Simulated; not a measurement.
The calculation used an electronic-structure code, DFT PBE, scalar-relativistic, plane waves, PAW. Settings: cutoff 420 eV, Γ-centred meshes spaced at most about 0.3 Å⁻¹, and about 0.25 Å⁻¹ or finer for metals (2π included), Gaussian smearing. No spin polarisation.

Each guess is relaxed in cell and atoms at zero pressure, on a coarse mesh first where it starts far from rest and then on a converged one. The steps can't lower the symmetry of the start, but it can rise. Energies are static (0 K, no zero-point motion).

This guess for ZrSe₃ isn't its lowest structure:

```
Zr Se
1.0
     6.08727    0.00000    0.00000
     0.00000    2.92169    3.17191
     0.00000   -2.92169    3.17191
Zr Se
1 3
Direct
  0.50000 0.19607 0.19607
  0.50000 0.68455 0.10455
  0.50000 0.10455 0.68455
  0.00000 0.92779 0.92779
```

Question: What does it relax into?

Answer: Amm2 at 28.2 Å³/atom → Cmmm at 33.7 Å³/atom. Conventional cell: a = 5.862 Å, b = 8.820 Å, c = 5.215 Å. Around Zr lie 6 Se at 2.61–2.65 Å; Se on a site of symmetry 2/m has 2 Zr at 2.65 Å and 2 Se at 2.93 Å; around Se on a site of symmetry mmm lie 2 Zr at 2.61 Å.

```
Zr Se
1.0
     2.93123   -4.40978    0.00000
     2.93123    4.40978    0.00000
     0.00000    0.00000    5.21468
Zr Se
1 3
Cartesian
  2.9312 0.0000 2.6073
  1.4656 -2.2049 2.6073
  1.4656 2.2049 2.6073
  2.9312 0.0000 0.0000
```

Question: How far does this end lie above the lowest form of ZrSe₃ relaxed in the same way, and what is that form?

Answer: It lies 0.48 eV/atom above the lowest of the 9 forms computed, a structure that the Crystallography Open Database (COD) lists. Space group P2_1/m (No. 11), monoclinic, a = 5.484 Å, b = 3.780 Å, c = 10.286 Å, β = 97.1°. Zr has 8 Se at 2.75–2.91 Å; Se on its first site is surrounded by 1 Se at 2.37 Å and 2 Zr at 2.76 Å; around Se on its second site lie 1 Se at 2.37 Å and 2 Zr at 2.76 Å; around Se on its third site lie 4 Zr at 2.75–2.91 Å. That form has 26.5 Å³/atom and a gap of 0.45 eV on its mesh; the guess's end has none. Counting Se atoms around Zr (those within 1.25 times the shortest such distance or 1.15 times the sum of covalent radii), the guess's end has Zr 6 and the lowest form has Zr 8. The lowest form holds Se–Se pairs (shortest 2.37 Å); in the guess's end the shortest Se–Se distance is 2.93 Å, near bonding range too.

Weakly bound directions are ill-defined at this level, which has no dispersion term (P2_1/m), and this can change margins and order among such cells. Kohn–Sham gaps at this level usually fall short of measured ones. Some structure types and database cells were kept out of the candidates from the start, so a known form may be missing.
